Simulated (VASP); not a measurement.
Crystal: KNbO3.

```
Nb K O
1.0
     3.99600    0.00000    0.00000
     0.00000    3.99600    0.00000
     0.00000    0.00000    4.06300
Nb K O
1 1 3
Direct
  0.50000 0.50000 0.50000
  0.00000 0.00000 0.01800
  0.00000 0.50000 0.54000
  0.50000 0.00000 0.54000
  0.50000 0.50000 0.04400
```

Measurements of this composition are mostly on another form, of space group No. 38.

Program: VASP 6.6.1. Alike in all runs: level PBE; potentials or basis VASP PAW PBE potentials, release 64 (Nb_sv, K_sv, O); no spin polarisation; cell as given; k mesh 7 × 7 × 7; cutoff (eV) 520; smearing gaussian 0.02 eV. Hardware: 1 thread of Intel(R) Xeon(R) Platinum 8488C (Sapphire Rapids) (shared host).

Problem. Order these runs on this cell by their wall time, lowest first.
A. task optical spectrum
B. task electron localisation function
C. task dielectric tensor

Solution. B (42 s), A (140 s), C (1000 s).

Caveats: spectra need much finer meshes, so this one isn't converged (some runs); independent-particle spectra lack excitons (some runs).
